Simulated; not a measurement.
**TiOs: a sweep of LAPW's basis error target**

An exercise on one series of results from a longer session: the logs are not shown, and one member is left open.

Computed with an electronic-structure code (DFT, PBE, all-electron LAPW, scalar-relativistic, unless a step's input says otherwise).

## The starting structure

It takes space group Pm-3m (No. 221, cubic). The conventional cell has a = 3.080 Å, b = 3.080 Å, c = 3.080 Å, α = 90.00°, β = 90.00°, γ = 90.00°. Ti (site symmetry m-3m) has 8 Os at 2.67 Å as nearest neighbours. Os (site symmetry m-3m) has 8 Ti at 2.67 Å as nearest neighbours.

Coordinates:

```cif
data_structure
_symmetry_space_group_name_H-M 'P 1'
_symmetry_Int_Tables_number 1
_cell_length_a 3.0800
_cell_length_b 3.0800
_cell_length_c 3.0800
_cell_angle_alpha 90.000
_cell_angle_beta 90.000
_cell_angle_gamma 90.000
_cell_volume 29.22
loop_
_atom_site_label
_atom_site_type_symbol
_atom_site_fract_x
_atom_site_fract_y
_atom_site_fract_z
_atom_site_occupancy
Ti1 Ti 0.50000 0.50000 0.50000 1
Os1 Os 0.00000 0.00000 0.00000 1
```

The cell comes from a crystallographic database entry that wasn't checked; take it as a given geometry, which may be far from equilibrium.

Atoms are numbered in the order of the input: Ti1, Os2.

Set-up of the first run:

input.yaml reads:

```yaml
crystal:
  lattice:
    - [3.08, 0.0, 0.0]
    - [0.0, 3.08, 0.0]
    - [0.0, 0.0, 3.08]
  atoms:
    - { symbol: Ti, position: [0.5, 0.5, 0.5] }
    - { symbol: Os, position: [0.0, 0.0, 0.0] }
kpoints:
  mp_grid: { grid: [13, 13, 13] }
scf:
  occupations: { method: fermi_dirac, width: 0.03 }
hamiltonian:
  xc: pbe
  pseudopotentials: { kind: all_electron, lapw: { basis_error: 0.03 } }
output:
  forces: true
  stress: true
  eigenvalues: true
```

The run is started by

```sh
$ dft run input.yaml --threads 1 --pin off --max-ram 2048MiB --backend cpu --events-out ev --progress --plain --runs-dir out
```

Among the steps run: With basis error target 0.03 eV/atom; With basis error target 0.01 eV/atom; With basis error target 0.003 eV/atom; With basis error target 0.0001 eV/atom.

One of the session's tables, all rows but one given; the rest of the session is left out.

```
basis error target (eV/atom)  pressure (GPa)
                        0.03            3.57
                        0.01               ?
                       0.003            3.52
                      0.0001            3.52
```

Q: Estimate the row for basis error target (eV/atom) = 0.01 from the others.

Worked estimate for «pressure (GPa)». A straight line through the neighbours (0.03, 3.57) and (0.003, 3.52) gives 3.57 + (3.52 − 3.57) × (0.01 − 0.03) / (0.003 − 0.03) = 3.53; a parabola fitted to 3 rows on both sides gives 3.52.

As computed: pressure (GPa): 3.53. In «pressure (GPa)» the line misses by 0.00 and the parabola by -0.01.

Energies are those extrapolated to zero smearing.

Timing: 4 timed runs behind this (inputs of 2 atoms) took 16 to 53 s of wall time each, on one thread (processor not recorded). The program was a development build.
